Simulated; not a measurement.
Runs of the program on CdSnAs2. The structure is tetragonal, space group I-42d (No. 122). Conventional cell: a = 6.146 Å, b = 6.146 Å, c = 12.042 Å, α = 90.00°, β = 90.00°, γ = 90.00°. Around Sn (site symmetry -4) lie 4 As at 2.63 Å. Around Cd (site symmetry -4) lie 4 As at 2.66 Å. As (site symmetry 2) is surrounded by 2 Sn at 2.63 Å and 2 Cd at 2.66 Å. The cell is a database's computed one.

```csv
task,level,cell,cutoff (eV),points for each segment of the path,gap on the mesh (eV),pressure (GPa),relaxed volume (Å³/atom)
relaxation of cell and atoms,PBEsol,relaxed,420,-,0.11,0.0,(a)
relaxation of cell and atoms,r2SCAN,relaxed,500,-,none,0.0,28.37
band structure,PBEsol,as given,420,10,0.12,(b),-
band structure,r2SCAN,as given,500,10,none,-0.1,-
```

Alike in all rows: potentials or basis built-in PAW; no spin polarisation; k mesh 6 × 6 × 6; smearing fermi-dirac 0.05 eV.

**Question.** Estimate the missing entries.

**Answer.** (a) 27.95; (b) -0.8.

Caveats: the PAW data sets come from PBE, with cores solved anew for the run's functional, which leaves a small shift of forces and pressure; spin-orbit coupling is left out, which moves the levels of the heavy elements (some runs); the plane-wave basis is chosen anew once the cell has moved, so the energies of steps on either side of that aren't comparable (some runs); the k mesh misses the band edges, so the gap on the mesh is wider than the one along the path (some runs).

A k mesh can miss the band edges, and the runs leave out spin-orbit coupling on As, Cd, Sn.

A gap of «none» marks a metal or a gap under the smearing width.

Wall-clock times with 8 atoms in the input: PBEsol cell relaxation, 59 s; r2SCAN band structure, 83 s; PBEsol band structure, 86 s; r2SCAN cell relaxation, 90 s. They ran on 4 threads of Arm Neoverse V2. Launch command: `dft run input.yaml --threads 4 --pin off --max-ram 11264MiB --backend cpu --events-out ev --progress --plain --runs-dir out`. Each time covers all that its run computed. The hosts were shared with other jobs. The program was a development build.
